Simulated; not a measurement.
A run of the program:

File input.yaml:

```yaml
crystal:
  lattice:
    - [4.52, 0.0, 0.0]
    - [0.0, 4.52, 0.0]
    - [0.0, 0.0, 9.12]
  atoms:
    - { symbol: Ce, position: [0.0, 0.5, 0.74], spin: 1.0 }
    - { symbol: Ce, position: [0.5, 0.0, 0.26], spin: 1.0 }
    - { symbol: Te, position: [0.0, 0.5, 0.375] }
    - { symbol: Te, position: [0.5, 0.0, 0.625] }
    - { symbol: Te, position: [0.5, 0.5, 0.0] }
    - { symbol: Te, position: [0.0, 0.0, 0.0] }
hamiltonian:
  xc: pbe
  pseudopotentials: { kind: paw }
magnetization:
  spin_polarized: true
kpoints:
  mp_grid: { grid: [6, 6, 3] }
  band_path:
    path:
      - [[0.0, 0.0, 0.0], [0.0, 0.5, 0.0], [0.5, 0.5, 0.0], [0.0, 0.0, 0.0], [0.0, 0.0, 0.5], [0.0, 0.5, 0.5], [0.5, 0.5, 0.5], [0.0, 0.0, 0.5]]
      - [[0.0, 0.5, 0.0], [0.0, 0.5, 0.5]]
      - [[0.5, 0.5, 0.0], [0.5, 0.5, 0.5]]
    npoints: 14
scf:
  occupations: { method: fermi_dirac, width: 0.05 }
  n_extra_bands: 15
output:
  forces: true
  stress: true
  eigenvalues: true
  fatbands: false
```

Potentials or basis: built-in PAW.

The run is started by

```sh
$ dft run input.yaml --threads 2 --pin off --max-ram 5632MiB --backend cpu --events-out ev --progress --plain --runs-dir out
```

Hardware: 2 threads of Arm Neoverse V1 (shared host).

Task: Estimate the wall time of this run.

Result: Run time: 8.5 min on 2 threads of Arm Neoverse V1 (shared host), peak memory 2.3 GiB. Counts: scf iterations 30, plane waves 3679, k points 20, bands 59.
